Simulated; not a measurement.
Relaxing Au

Method: DFT PBE, scalar-relativistic, plane waves, PAW. Run with 420 eV cutoff, 18×18×18 k-mesh, Gaussian smearing of 0.10 eV, no spin polarisation.

What was changed in Ag: Ag → Au on all its sites, cell and atoms relaxed.

Spin–orbit coupling is left out, which can shift energies with elements as heavy as these.

Command:

```bash
dft run input.yaml --threads 1 --pin off --max-ram 2560MiB --backend cpu --events-out ev --progress --plain --runs-dir out
```

Input:

```yaml
crystal:
  lattice:
    - [-1.6532174684, 1.6532174684, 1.6532174684]
    - [1.6532174684, -1.6532174684, 1.6532174684]
    - [1.6532174684, 1.6532174684, -1.6532174684]
  atoms:
    - { symbol: Au, position: [0.0, 0.0, 0.0] }
basis:
  ecutwfc: 420
kpoints:
  mp_grid: { grid: [18, 18, 18] }
hamiltonian:
  xc: pbe
scf:
  occupations: { method: gaussian, width: 0.1 }
output:
  forces: true
  stress: true
  eigenvalues: true
  write_density: true
  write_potential: true
  elf: true
  volumetric_format: npy
relax:
  adjacent_minimum: "off"
  f_tol: 0.01
  max_steps: 60
  cell: { stress_tol: 0.1 }
```

F is the free energy. Steps run on the plane waves of an earlier cell, but the last one, and at times one on the way, on a freshly chosen basis, so a repeated geometry can differ a little in energy.

Steps:

| step | F − F(1) (eV) | largest force component (eV/Å) | V (Å³/atom) | P (GPa) |
| --- | --- | --- | --- | --- |
| 1 | 0.0000 | 0.000 | 18.074 | -0.64 |
| 2 | 0.0003 | 0.000 | 17.848 | 1.13 |
| 3 | -0.0002 | 0.000 | 17.992 | -0.01 |
| 4 | -0.0002 | 0.000 | 17.992 | -0.01 |

Relaxed structure:

```xyz
1
Lattice="-1.6507 1.6507 1.6507 1.6507 -1.6507 1.6507 1.6507 1.6507 -1.6507" Properties=species:S:1:pos:R:3 pbc="T T T"
Au    0.0000    0.0000    0.0000
```

Symmetry: Im-3m, No. 229, cubic system. The conventional cell has a = 3.301 Å, b = 3.301 Å, c = 3.301 Å, α = 90.00°, β = 90.00°, γ = 90.00°. Au (site symmetry m-3m) is surrounded by 8 Au at 2.86 Å.

The run converged. It took 16 s on 1 thread of AMD EPYC 7R43 64-Core Processor (Zen 3), on a shared host, peak memory 0.39 GiB.